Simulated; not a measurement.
## Two inputs for CsMgPH12O10

Cell: a measured structure from the Crystallography Open Database (COD), its atoms then relaxed with PBE in this cell.

Space group F-43m (No. 216); a = 10.0308 Å.

```
site  Wyckoff  site symmetry       x       y       z
  Cs       4c           -43m  0.7500  0.2500  0.7500
  Mg       4a           -43m  0.0000  0.0000  0.0000
   H      48h            ..m  0.2632  0.4416  0.5584
   P       4d           -43m  0.2500  0.7500  0.2500
 O16      24f           2.mm  0.2072  0.5000  0.5000
 O22      16e            .3m  0.3398  0.6602  0.3398
```

One atom of each set is listed; the run and its k-mesh use a cell of 25 atoms with edges of 7.09, 7.09, 7.09 Å.

Reference run. Level of theory: DFT, PBE, plane waves and PAW, scalar-relativistic, 420 eV cutoff, Γ-centred 4×4×4 k-points, Fermi–Dirac smearing 0.02 eV.

(1) The input is changed as follows: `hamiltonian.xc`: pbe → revpbe. What happens to V_zz (10²¹ V/m²) and η?

Answers

(1) 

| site | V_zz reference | η reference | V_zz changed | η changed |
| --- | --- | --- | --- | --- |
| H | 2.79 | 0.15 | 2.77 | 0.15 |
| O16 | -12.31 | 0.80 | -12.59 | 0.80 |
| O22 | 8.75 | 0.00 | 8.80 | 0.00 |

The largest change of V_zz is on O16, from -12.31 to -12.59. In per cent, |V_zz| changes by -1 on H, +1 to +2 on O (all sites that start above 0.5). Sites without a gradient aren't listed.

On the reference run: The lattice is static: at room temperature water may turn and average the couplings of its hydrogen.

Timing: of two timed runs behind this (inputs of 25 atoms), the shorter needed 20 s of wall time and the longer 88 s, on one thread of Arm Neoverse V1. Launch command: `dft run input.yaml --threads 1 --pin off --max-ram 3072MiB --backend cpu --events-out ev --progress --plain --runs-dir out`. The hosts were shared with other jobs. The program was a development build.
